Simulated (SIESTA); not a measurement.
The system is ZnAg.

```
CELL_PARAMETERS angstrom
3.15600 0.00000 0.00000
0.00000 3.15600 0.00000
0.00000 0.00000 3.15600
ATOMIC_POSITIONS crystal
Ag 0.00000 0.00000 0.00000
Zn 0.50000 0.50000 0.50000
```

```yaml
Program: SIESTA 5.4.2
Task: single point
Functional: PBE
Potentials_or_basis: PseudoDojo 0.4 standard (PBE files)
Basis: DZP (energy shift 0.002 Ry)
Grid_cutoff: 800 Ry
Energy_shift: 0.002 Ry
k_mesh: 8 × 8 × 8
Occupations: fermi-dirac, width 0.05 eV
Spin: no spin polarisation
```

On this cell: pressure 0.8 GPa; largest force zero by symmetry; band gap on the k mesh none (metal or under the smearing width).

The same run follows on a disturbed copy (atoms moved at random, drawn with an rms of 0.05 Å):

```
Ag Zn
1.0
     3.15600    0.00000    0.00000
     0.00000    3.15600    0.00000
     0.00000    0.00000    3.15600
Ag Zn
1 1
Direct
  0.99086 0.00157 0.01541
  0.51026 0.50620 0.49614
```

Question: What does the disturbed cell give?

Answer: The energy (extrapolated to zero smearing) moves by +9.3 meV/atom; pressure 1.2 GPa; largest force 0.426 eV/Å; band gap on the k mesh none (metal or under the smearing width).

Forces in eV/Å, atoms in the order of the input:
```
Ag   0.298  0.061 -0.297
Zn  -0.298 -0.061  0.298
```

Stress tensor (GPa, compression positive):
```
 1.11  0.09 -0.30
 0.09  1.28 -0.08
-0.30 -0.08  1.14
```

Caveats: semicore shells carry a single zeta, which can move pressures by several GPa and volumes by a few percent; the valence orbitals were made in a potential fitted to the semicore shell under them, which widens gaps by tenths of an eV or more; the basis of atomic orbitals isn't converged, which shifts pressures, moduli and gaps.

Run times: of two timed runs behind this (PBE single point; inputs of 2 atoms), the shorter needed 32 s of wall time and the longer 33 s, on one thread of Arm Neoverse V2. Launch command of the longer: `siesta ZnAg.fdf > ZnAg.out 2>&1`. The hosts were shared, so the times are rough.
